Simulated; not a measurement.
Bands of LaTe

```
CELL_PARAMETERS angstrom
0.00000 3.21100 3.21100
3.21100 0.00000 3.21100
3.21100 3.21100 0.00000
ATOMIC_POSITIONS crystal
La 0.00000 0.00000 0.00000
Te 0.50000 0.50000 0.50000
```

Atom numbers follow the list: La1, Te2.

The cell is COD entry 1537884, as deposited and not checked against the literature; nothing was relaxed.

Spin–orbit coupling is left out, though it moves levels of the heavy atoms by tenths of an eV or more.

All numbers below come from DFT, PBE, all-electron LAPW, scalar-relativistic.

The runs use a Γ-centred 10×10×10 k mesh, Fermi–Dirac smearing of 0.08 eV, basis error target 1 meV/atom, no spin polarisation.

Points in fractions of the reciprocal vectors of this cell: Γ (0, 0, 0), X (0.5, 0, 0.5), U (0.625, 0.25, 0.625), K (0.375, 0.375, 0.75), L (0.5, 0.5, 0.5), W (0.5, 0.25, 0.75). The path joins them by straight lines in the order Γ–X–U–K–Γ–L–W–X; legs that retrace an earlier one aren't tabulated. Energies are in eV from the Fermi level.

Task: Metal or insulator at this level of theory?

Result: No gap opens: metallic or semimetallic.

Task: Tabulate bands 23 to 30, counted from the lowest band of the run, along the path.

Result: 
```
k (1/Å)  point  band 23  band 24  band 25  band 26  band 27  band 28  band 29  band 30
   0.00      Γ   -12.36    -2.33    -2.33    -2.33    -0.02    -0.02    -0.02     0.64
   0.24          -12.16    -3.42    -2.52    -2.52    -0.40     0.45     0.45     0.73
   0.49          -11.89    -4.34    -2.72    -2.72    -1.02     0.95     1.09     1.09
   0.73          -11.91    -4.11    -2.76    -2.76    -1.47     1.17     1.22     1.28
   0.98      X   -12.01    -3.67    -2.73    -2.73    -1.63     1.24     1.24     1.32
   1.06          -11.99    -3.67    -2.89    -2.79    -1.50     1.23     1.24     1.32
   1.15          -11.93    -3.66    -3.22    -2.94    -1.20     1.21     1.23     1.31
   1.24          -11.84    -3.65    -3.61    -3.15    -0.83     1.18     1.20     1.30
   1.32      U   -11.73    -4.00    -3.63    -3.36    -0.40     1.12     1.17     1.28
   1.47          -11.68    -4.18    -3.61    -3.48    -0.02     0.92     1.22     1.28
   1.62          -11.65    -4.27    -3.58    -3.56     0.48     0.53     1.25     1.27
   1.77          -11.68    -4.18    -3.61    -3.48    -0.02     0.92     1.22     1.28
   1.92      K   -11.73    -4.00    -3.63    -3.36    -0.40     1.12     1.17     1.28
   2.18          -11.51    -4.73    -3.79    -3.47     0.79     0.87     0.95     1.21
   2.44          -11.69    -4.46    -3.65    -3.09     0.30     0.53     1.06     1.10
   2.70          -12.13    -3.29    -2.94    -2.59    -0.01     0.13     0.45     0.85
   2.96      Γ   -12.36    -2.33    -2.33    -2.33    -0.02    -0.02    -0.02     0.64
   3.17          -12.20    -2.98    -2.70    -2.70     0.01     0.17     0.17     0.97
   3.38          -11.81    -4.09    -3.32    -3.32     0.15     0.61     0.61     1.26
   3.60          -11.41    -4.95    -3.77    -3.77     0.51     1.02     1.02     1.34
   3.81      L   -11.23    -5.28    -3.93    -3.93     0.78     1.14     1.14     1.36
   3.98          -11.31    -5.12    -3.87    -3.86     0.72     1.05     1.14     1.33
   4.15          -11.48    -4.72    -3.71    -3.71     0.58     0.79     1.18     1.29
   4.33          -11.65    -4.27    -3.58    -3.56     0.48     0.53     1.25     1.27
   4.50      W   -11.72    -4.05    -3.52    -3.52     0.45     0.45     1.28     1.28
   4.62          -11.76    -3.89    -3.61    -3.37    -0.17     0.90     1.27     1.30
   4.74          -11.87    -3.65    -3.46    -3.15    -0.82     1.12     1.25     1.31
   4.87          -11.97    -3.67    -2.97    -2.89    -1.37     1.22     1.25     1.32
   4.99      X   -12.01    -3.67    -2.73    -2.73    -1.63     1.24     1.24     1.32
```

The run behind this (2 atoms in its input) took 23 s of wall time on one thread (processor not recorded). The command was `dft run input.yaml --threads 1 --pin off --max-ram 2048MiB --backend cpu --events-out ev --progress --plain --runs-dir out`. The program was a development build.
